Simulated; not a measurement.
Computed with an electronic-structure code, not measured. Plane-wave DFT: an element X is put into a periodic supercell of the crystal below and the atoms relax. X is one of the candidates, and is told by the neutral defect's formation energy over the elements (uncorrected), its moments where the run had spin, and its relaxed neighbours, eight at most.

```
cell
1.0
     6.1387   -1.5237    0.0036
     6.1387    1.5237    0.0036
    -1.3804    0.0000    5.6442
Ga O
4 6
Direct
  0.3413 0.3413 0.6854
  0.6587 0.6587 0.3146
  0.9095 0.9095 0.2046
  0.0905 0.0905 0.7954
  0.5038 0.5038 0.7441
  0.4962 0.4962 0.2559
  0.8268 0.8268 0.4372
  0.1732 0.1732 0.5628
  0.1653 0.1653 0.1096
  0.8347 0.8347 0.8904
```

| quantity | value |
| --- | --- |
| host atoms in supercell | 40 |
| functional | PBEsol |
| wave cutoff | 420 eV |
| k mesh | 2, 2, 2 |
| k shift | 0.5, 0.5, 0.5 mesh steps |
| gaussian smearing | 0.02 eV |
| start displacement | 0 angstrom |
| electrons started on | no chosen atoms |
| candidate elements | Na, Al, S, Sr, Ba, Bi |
| found formation energy | -2.841 eV |
| found largest move from host sites | 0.078 angstrom |

```tsv
supercell vector	supercell times a (host cell vectors)	supercell times b (host cell vectors)	supercell times c (host cell vectors)
A	1	0	1
B	-1	2	0
C	-2	2	1
```

```tsv
change element	change kind	change place a (host cell vectors)	change place b (host cell vectors)	change place c (host cell vectors)
X	on Ga	-1.6587	3.3413	1.6854
```

| found neighbour element | found neighbour distance (angstrom) |
| --- | --- |
| O | 1.89 |
| O | 1.895 |
| O | 1.896 |
| O | 1.961 |
| O | 2.003 |
| O | 2.003 |

**Question.** Which element is X?

**Answer.** Al.

Caveats: the supercell is small.

Cost: 4 timed runs behind this (inputs of 10 to 40 atoms) took 12 to 94 s of wall time each, on 8 threads of Arm Neoverse N1. For example: PBEsol single point (40 atoms), 12 s; PBEsol cell relaxation (10 atoms), 31 s; PBEsol relaxation (40 atoms), 94 s. Launch command: `dft run input.yaml --threads 8 --pin off --max-ram 16384MiB --backend cpu --events-out ev --progress --plain --runs-dir out`. This isn't a like-for-like benchmark. The machines were shared with other jobs. The program was a development build.
